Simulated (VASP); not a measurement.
# GaP (F-43m) in VASP: notebook

Runs on GaP. Level: PBE. Tasks: single point.

All numbers are computed with VASP 6.6.1; they aren't measurements. Logs are shortened: lines on timing, memory, paths and dates and some standing lists are left out, and cuts for length are marked.

## (1) The structure

The structure is cubic, space group F-43m (No. 216). Conventional cell: a = 5.451 Å, b = 5.451 Å, c = 5.451 Å, α = 90.00°, β = 90.00°, γ = 90.00°. Around Ga (site symmetry -43m) lie 4 P at 2.36 Å. P (site symmetry -43m) has 4 Ga at 2.36 Å as nearest neighbours.

## (2) Single point, PBE

INCAR

```
  PREC = Accurate
  ENCUT = 800
  EDIFF = 0.01
  ISMEAR = 0
  SIGMA = 0.05
  LREAL = F
  LASPH = T
  NELM = 100
  ALGO = Normal
  ISIF = 2
  LWAVE = F
  LCHARG = F
  GGA = PE
  ADDGRID = F
```

KPOINTS

```
regular mesh
0
Gamma
  7 7 7
```

POSCAR

```
GaP
1.0
    0.0000000000      2.7252500000      2.7252500000
    2.7252500000      0.0000000000      2.7252500000
    2.7252500000      2.7252500000      0.0000000000
Ga P
1 1
Direct
    0.0000000000      0.0000000000      0.0000000000
    0.7500000000      0.7500000000      0.7500000000
```

Potentials or basis: VASP PAW PBE potentials, release 64 (Ga_h, P_h).

Run with:

```console
$ cat potpaw_PBE.64/Ga_h/POTCAR potpaw_PBE.64/P_h/POTCAR > POTCAR
$ mpirun -np 1 vasp_std > vasp.out
```

OUTCAR:

```text
PREC = Accurate
   ENCUT = 800
   EDIFF = 0.01
   ISMEAR = 0
   LREAL = F
   LASPH = T
   NELM = 100
   ISIF = 2
   GGA = PE

 Found     20 irreducible k-points:

 Following reciprocal coordinates:
            Coordinates               Weight
  0.000000  0.000000  0.000000      1.000000
  0.142857  0.000000  0.000000      8.000000
  0.285714  0.000000  0.000000      8.000000
  0.428571  0.000000  0.000000      8.000000
  0.142857  0.142857  0.000000      6.000000
  0.285714  0.142857  0.000000     24.000000
   k-points           NKPTS =     20   k-points in BZ     NKDIM =     20   number of bands    NBANDS=     13
   number of dos      NEDOS =    301   number of ions     NIONS =      2
   total plane-waves  NPLWV =  46656
   dimension x,y,z NGX =    36 NGY =   36 NGZ =   36
   dimension x,y,z NGXF=    72 NGYF=   72 NGZF=   72
   ions per type =               1   1
   NGX,Y,Z   is equivalent  to a cutoff of  15.53, 15.53, 15.53 a.u.
   NGXF,Y,Z  is equivalent  to a cutoff of  31.06, 31.06, 31.06 a.u.
 SYSTEM =  unknown system
   PREC   = accura    normal or accurate (medium, high low for compatibility)
   ISTART =      0    job   : 0-new  1-cont  2-samecut
   ICHARG =      2    charge: 1-file 2-atom 10-const
   ISPIN  =      1    spin polarized calculation?
   LNONCOLLINEAR =      F non collinear calculations
   LSORBIT =      F    spin-orbit coupling
   LASPH  =      T    aspherical Exc in radial PAW
   ENCUT  =  800.0 eV  58.80 Ry    7.67 a.u.   8.89  8.89  8.89*2*pi/ulx,y,z
   NELM   =    100;   NELMIN=  2; NELMDL= -5     # of ELM steps
   EDIFF  = 0.1E-01   stopping-criterion for ELM
   LREAL  =      F    real-space projection
   EDIFFG = 0.1E+00   stopping-criterion for IOM
   NSW    =      0    number of steps for IOM
   IBRION =     -1    ionic relax: 0-MD 1-quasi-New 2-CG
   NFREE  =      0    steps in history (QN), initial steepest desc. (CG)
   ISIF   =      2    stress and relaxation
   ISYM   =      2    0-nonsym 1-usesym 2-fastsym
   POTIM  = 0.5000    time-step for ionic-motion
   TEBEG  =    0.0;   TEEND  =   0.0 temperature during run
   PSTRESS=    0.0 pullay stress
   NELECT =      18.0000    total number of electrons
   NUPDOWN=      -1.0000    fix difference up-down
   EMIN   =  10.00;   EMAX   =-10.00  energy-range for DOS
   EFERMI =   0.00;   METHOD = LEGACY
   ISMEAR =     0;   SIGMA  =   0.05  broadening in eV -4-tet -1-fermi 0-gaus
   EFERMI_NEDOS =   21; number of points for ismear=-14 and -15
   IALGO  =     38    algorithm
   IMIX   =      4    mixing-type and parameters
     AMIX     =   0.40;   BMIX     =  1.00
     AMIX_MAG =   1.60;   BMIX_MAG =  1.00
  volume/ion in A,a.u.               =      20.24       136.59
  Fermi-wavevector in a.u.,A,eV,Ry     =   1.249538  2.361284 21.243377  1.561344
  Thomas-Fermi vector in A             =   2.383574
   LORBIT       =      0    0 simple, 1 ext, 2 COOP (PROOUT), +10 PAW based schemes
   GGA     = PE    functional components
   LHFCALC =     F    Hartree Fock is set to
   AEXX    =    0.0000 exact exchange contribution
   IVDW    =     0    specifies the selected vdW correction
   LEPSILON=     F    determine dielectric tensor
   LRPA    =     F    only Hartree local field effects (RPA)
 non-spin polarized calculation
 Gauss-broadening in eV      SIGMA  =   0.05
  energy-cutoff  :      800.00
  volume of cell :       40.48
 maximum number of plane-waves:      2102
   NGX = 17   NGY = 17   NGZ = 17

 number of electron      18.0000006 magnetization

 Free energy of the ion-electron system (eV)
  ---------------------------------------------------
  ext. energy  EPLUGINS =         0.00000000
  ---------------------------------------------------
  free energy    TOTEN  =        -9.11175275 eV

  energy without entropy =       -9.11175275  energy(sigma->0) =       -9.11175275

 E-fermi :   5.8182     XC(G=0):  -9.8518

 val. band max:        5.5972837054   @ k =   0.0000   0.0000   0.0000
 cond. band min:       7.1698456950   @ k =   0.4286   0.4286   0.0000
 fundamental gap:      1.5725619897
 Fermi energy:         5.8181920711

 k-point     1 :       0.0000    0.0000    0.0000
  band No.  band energies     occupation
      1      -8.9215      2.00000
      2      -8.9215      2.00000
      3      -8.9215      2.00000
      4      -8.8218      2.00000
      5      -8.8218      2.00000
      6      -6.9025      2.00000
      7       5.5973      2.00000
      8       5.5973      2.00000
      9       5.5973      2.00000
     10       7.4129      0.00000
     11       9.4806      0.00000
     12       9.4806      0.00000
     13       9.4806      0.00000

 k-point     2 :       0.1429    0.0000    0.0000
  band No.  band energies     occupation
      1      -8.9395      2.00000
      2      -8.9155      2.00000
      3      -8.9155      2.00000
      4      -8.8218      2.00000
      5      -8.8218      2.00000
      6      -6.6385      2.00000
      7       3.6418      2.00000
      8       5.3083      2.00000
      9       5.3083      2.00000
     10       8.0408      0.00000
     11       9.9159      0.00000
     12       9.9159      0.00000
     13      10.2763      0.00000

 k-point     3 :       0.2857    0.0000    0.0000
  band No.  band energies     occupation
      1      -8.9755      2.00000
      2      -8.9040      2.00000
      3      -8.9040      2.00000
      4      -8.8196      2.00000
      5      -8.8196      2.00000
      6      -5.9069      2.00000
      7       1.1182      2.00000
      8       4.8201      2.00000
      9       4.8201      2.00000
     10       7.6267      0.00000
     11      10.3945      0.00000
     12      10.3945      0.00000
     13      12.4932      0.00000

 k-point     4 :       0.4286    0.0000    0.0000
  band No.  band energies     occupation
      1      -9.0014      2.00000
      2      -8.8974      2.00000
      3      -8.8974      2.00000
      4      -8.8152      2.00000
      5      -8.8152      2.00000
      6      -5.0161      2.00000
      7      -0.7370      2.00000
      8       4.5172      2.00000
      9       4.5172      2.00000
     10       7.3026      0.00000
     11      10.3395      0.00000
     12      10.3395      0.00000
     13      13.7921      0.00000

 k-point     5 :       0.1429    0.1429    0.0000
  band No.  band energies     occupation
      1      -8.9506      2.00000
      2      -8.9096      2.00000
      3      -8.9096      2.00000
      4      -8.8273      2.00000
      5      -8.8177      2.00000
      6      -6.5509      2.00000
      7       3.7441      2.00000
      8       4.7986      2.00000
      9       4.7986      2.00000
     10       8.5213      0.00000
     11       9.2001      0.00000
     12      10.6653      0.00000
     13      10.6653      0.00000

 k-point     6 :       0.2857    0.1429    0.0000
  band No.  band energies     occupation
      1      -8.9784      2.00000
      2      -8.8997      2.00000
      3      -8.8971      2.00000
      4      -8.8308      2.00000
      5      -8.8140      2.00000
      6      -5.9718      2.00000
      7       1.7990      2.00000
      8       4.2050      2.00000
      9       4.2676      2.00000
     10       8.4772      0.00000
     11       9.6581      0.00000
     12      11.3327      0.00000
     13      11.4479      0.00000

 [... further k-points ...]
[... 5 lines left out ...]
  --------------------------------------------------------------------------------------
  -------------------------------------------------------------------------------------
  Total        0.0365342      0.0365342      0.0365342      0.0000000      0.0000000      0.0000000
  in kB        1.4459781      1.4459781      1.4459781      0.0000000      0.0000000      0.0000000
  external PRESSURE =       1.4459781 kB  Pullay stress =       0.0000000 kB

 VOLUME and BASIS-vectors are now :
 -----------------------------------------------------------------------------
  energy-cutoff  :      800.00
  volume of cell :       40.48
      direct lattice vectors                 reciprocal lattice vectors
     0.000000000  2.725250000  2.725250000    -0.183469406  0.183469406  0.183469406
     2.725250000  0.000000000  2.725250000     0.183469406 -0.183469406  0.183469406
     2.725250000  2.725250000  0.000000000     0.183469406  0.183469406 -0.183469406

 POSITION                                       TOTAL-FORCE (eV/Angst)
 -----------------------------------------------------------------------------------
      0.00000      0.00000      0.00000        -0.000000     -0.000000     -0.000000
      4.08788      4.08788      4.08788         0.000000      0.000000      0.000000
 -----------------------------------------------------------------------------------
    total drift:                                0.000001      0.000001      0.000001

  FREE ENERGIE OF THE ION-ELECTRON SYSTEM (eV)
  ---------------------------------------------------
  free  energy   TOTEN  =        -9.1117527549 eV

  energy  without entropy=       -9.1117527549  energy(sigma->0) =       -9.11175275
```

Wall time 6.9 s (1 thread of Intel Xeon Platinum 8488C (Sapphire Rapids), shared host); peak memory 0.2 GiB.

These settings aren't checked as converged: the numbers below hold their error.

What came out:

| Property | Result |
| --- | --- |
| Free energy | -9.1118 eV |
| Pressure | 0.1 GPa |
| Band gap on the k mesh | 1.57 eV, indirect (least direct gap 1.82 eV) |

Caveat: an odd mesh through Γ misses points on the zone boundary, where band edges often lie.

## (3) Single point, PBE

INCAR is that of step 2.

KPOINTS is that of step 2.

POSCAR

```
GaP
1.0
    0.0000000000      2.7252500000      2.7252500000
    2.7252500000      0.0000000000      2.7252500000
    2.7252500000      2.7252500000      0.0000000000
Ga P
1 1
Direct
    0.0157400000      0.0045280000      0.0066030000
    0.7279940000      0.7735060000      0.7539700000
```

Potentials or basis: VASP PAW PBE potentials, release 64 (Ga_h, P_h).

Run with:

```console
$ cat potpaw_PBE.64/Ga_h/POTCAR potpaw_PBE.64/P_h/POTCAR > POTCAR
$ mpirun -np 1 vasp_std > vasp.out
```

It took 43 s on 1 thread of Intel Xeon Platinum 8488C (Sapphire Rapids), shared host; peak memory 0.33 GiB.

These settings aren't checked as converged: the numbers below hold their error.

Results:

```yaml
Free_energy: -9.0194 eV
Pressure: 0.7 GPa
Largest_force: 1.523 eV/Å
Band_gap_on_the_k_mesh: 1.13 eV, indirect (least direct gap 1.51 eV)
```

Caveat: an odd mesh through Γ misses points on the zone boundary, where band edges often lie.

## (4) Single point, PBE

Edit INCAR of step 3 so:

```diff
@@ -2,3 +2,3 @@
   ENCUT = 800
-  EDIFF = 0.01
+  EDIFF = 0.001
   ISMEAR = 0
```

KPOINTS is that of step 3.

POSCAR

```
GaP
1.0
    0.0000000000      2.7252500000      2.7252500000
    2.7252500000      0.0000000000      2.7252500000
    2.7252500000      2.7252500000      0.0000000000
Ga P
1 1
Direct
    0.0000000000      0.0000000000      0.0000000000
    0.7500000000      0.7500000000      0.7500000000
```

Run with:

```console
$ cat potpaw_PBE.64/Ga_h/POTCAR potpaw_PBE.64/P_h/POTCAR > POTCAR
$ mpirun -np 1 vasp_std > vasp.out
```

Run time: 7.3 s. Hardware: 1 thread of Intel Xeon Platinum 8488C (Sapphire Rapids), shared host; peak memory 0.2 GiB.

These settings aren't checked as converged: the numbers below hold their error.

Results:

```
Free energy            : -9.1119 eV
Pressure               : 0.9 GPa
Band gap on the k mesh : 1.57 eV, indirect (least direct gap 1.82 eV)
```

Caveat: an odd mesh through Γ misses points on the zone boundary, where band edges often lie.

## (5) Single point, PBE

INCAR is that of step 4.

KPOINTS is that of step 4.

POSCAR

```
GaP
1.0
    0.0000000000      2.7252500000      2.7252500000
    2.7252500000      0.0000000000      2.7252500000
    2.7252500000      2.7252500000      0.0000000000
Ga P
1 1
Direct
    0.0157400000      0.0045280000      0.0066030000
    0.7279940000      0.7735060000      0.7539700000
```

Potentials or basis: VASP PAW PBE potentials, release 64 (Ga_h, P_h).

Run with:

```console
$ cat potpaw_PBE.64/Ga_h/POTCAR potpaw_PBE.64/P_h/POTCAR > POTCAR
$ mpirun -np 1 vasp_std > vasp.out
```

OUTCAR:

```text
PREC = Accurate
   ENCUT = 800
   EDIFF = 0.001
   ISMEAR = 0
   LREAL = F
   LASPH = T
   NELM = 100
   ISIF = 2
   GGA = PE

 Found    172 irreducible k-points:

 Following reciprocal coordinates:
            Coordinates               Weight
  0.000000  0.000000  0.000000      1.000000
  0.142857  0.000000  0.000000      2.000000
  0.000000  0.142857  0.000000      2.000000
  0.000000  0.000000  0.142857      2.000000
  0.142857  0.142857  0.142857      2.000000
[... 163 lines left out ...]
      7       0.7774      2.00000
      8       4.7841      2.00000
      9       5.0132      2.00000
     10       7.8563      0.00000
     11      10.3825      0.00000
     12      10.6864      0.00000
     13      12.4397      0.00000

 [... further k-points ...]
[... 5 lines left out ...]
  --------------------------------------------------------------------------------------
  -------------------------------------------------------------------------------------
  Total        0.4159882      0.2981233      0.4085248     -0.5330816      0.4961755     -0.9403551
  in kB       16.4642712     11.7993324     16.1688826    -21.0986763     19.6379813    -37.2180330
  external PRESSURE =      14.8108287 kB  Pullay stress =       0.0000000 kB

 VOLUME and BASIS-vectors are now :
 -----------------------------------------------------------------------------
  energy-cutoff  :      800.00
  volume of cell :       40.48
      direct lattice vectors                 reciprocal lattice vectors
     0.000000000  2.725250000  2.725250000    -0.183469406  0.183469406  0.183469406
     2.725250000  0.000000000  2.725250000     0.183469406 -0.183469406  0.183469406
     2.725250000  2.725250000  0.000000000     0.183469406  0.183469406 -0.183469406

 POSITION                                       TOTAL-FORCE (eV/Angst)
 -----------------------------------------------------------------------------------
      0.03033      0.06089      0.05524         0.635691     -1.181088     -0.680884
      4.16275      4.03872      4.09196        -0.635691      1.181088      0.680884
 -----------------------------------------------------------------------------------
    total drift:                               -0.000267     -0.005876     -0.001373

  FREE ENERGIE OF THE ION-ELECTRON SYSTEM (eV)
  ---------------------------------------------------
  free  energy   TOTEN  =        -9.0195444484 eV

  energy  without entropy=       -9.0195444484  energy(sigma->0) =       -9.01954445
```

OSZICAR:

```text
N       E                     dE             d eps       ncg     rms          rms(c)
DAV:   1     0.125546289119E+03    0.12555E+03   -0.11679E+04  4472   0.221E+03
DAV:   2    -0.152938609022E+01   -0.12708E+03   -0.12289E+03  4672   0.415E+02
DAV:   3    -0.909248317594E+01   -0.75631E+01   -0.74372E+01  5915   0.104E+02
DAV:   4    -0.929559529323E+01   -0.20311E+00   -0.20301E+00  5758   0.177E+01
DAV:   5    -0.930450958030E+01   -0.89143E-02   -0.89140E-02  6542   0.326E+00    0.302E+00
DAV:   6    -0.904782667560E+01    0.25668E+00   -0.54413E-01  5687   0.172E+01    0.159E+00
DAV:   7    -0.901965423196E+01    0.28172E-01   -0.12585E-01  5417   0.295E+00    0.661E-01
DAV:   8    -0.901954444843E+01    0.10978E-03   -0.90466E-03  5382   0.119E+00
   1 F= -.90195444E+01 E0= -.90195444E+01  d E =-.802955E-13
```

stdout:

```text
POSCAR found type information on POSCAR GaP
 POSCAR found :  2 types and       2 ions
 scaLAPACK will be used
 LDA part: xc-table for (Slater+PW92), standard interpolation
 POSCAR, INCAR and KPOINTS ok, starting setup
 FFT: planning ... GRIDC
 FFT: planning ... GRID_SOFT
 FFT: planning ... GRID
 WAVECAR not read
 entering main loop
```

It took 43 s on 1 thread of Intel Xeon Platinum 8488C (Sapphire Rapids), shared host; peak memory 0.33 GiB.

These settings aren't checked as converged: the numbers below hold their error.

What came out:

```yaml
Free_energy: -9.0195 eV
Pressure: 1.5 GPa
Largest_force: 1.504 eV/Å
Band_gap_on_the_k_mesh: 1.13 eV, indirect (least direct gap 1.51 eV)
```

Caveat: an odd mesh through Γ misses points on the zone boundary, where band edges often lie.

## (6) For comparison

An earlier run on the cell as given: functional PBE; potentials or basis VASP PAW PBE potentials, release 64 (Ga_d, P); cutoff 520 eV; k mesh 8 × 8 × 8; occupations fermi-dirac, width 0.05 eV; no spin polarisation.

- Pressure: 2.5 GPa
- Band gap on the k mesh: 1.64 eV, indirect (least direct gap 1.83 eV)
